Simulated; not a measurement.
# LuTe, space group P-6m2: a conversion between chain and input file

With the program through its Python package.

At the Python prompt:
```pycon
>>> import dft
>>> XC = "pbe"
>>> MAX_ITERATIONS = 150
>>> lute = (
...     dft.Lattice.from_parameters(4.0052, 4.0052, 3.9683, alpha=90, beta=90, gamma=120)
...     .space_group(187)
...     .atom("Lu", (0.0, 0.0, 0.5))
...     .atom("Te", (2 / 3, 1 / 3, 0.0))
... )
>>> model = lute.calculation()
>>> model = model.functional(XC)
>>> model = model.pseudopotentials("paw")
>>> model = model.kpoints(5, shift=0.5)
>>> model = model.occupations(dft.OccupationsMethod.METHFESSEL_PAXTON)
>>> model = model.scf(max_iterations=MAX_ITERATIONS)
>>> model = model.phonons("dfpt", mesh=2)
>>> print(model.to_yaml(atoms="all"))
crystal:
  lattice:
    - [4.0052, 0.0, 0.0]
    - [-2.0025999999999993, 3.4686049472374343, 0.0]
    - [2.429882946528221e-16, 4.208680719832047e-16, 3.968300000000001]
  atoms:
    - { symbol: Lu, position: [0.0, 0.0, 0.5] }
    - { symbol: Te, position: [0.6666666666666666, 0.3333333333333333, 0.0] }
kpoints:
  mp_grid:
    grid: [5, 5, 5]
    shift: [0.5, 0.5, 0.5]
hamiltonian:
  xc: pbe
  pseudopotentials:
    kind: paw
scf:
  max_iter: 150
  occupations:
    method: methfessel_paxton
phonons:
  method: dfpt
  qmesh: [2, 2, 2]
```

The input is only written out: it wasn't run, and its settings aren't tested. The structure comes from a database and needn't be a stable phase.

The run behind this (2 atoms in its input) took 0.3 s of wall time on one thread of Intel Xeon 6975P-C (Granite Rapids). The host was shared with other jobs. The program was a development build.
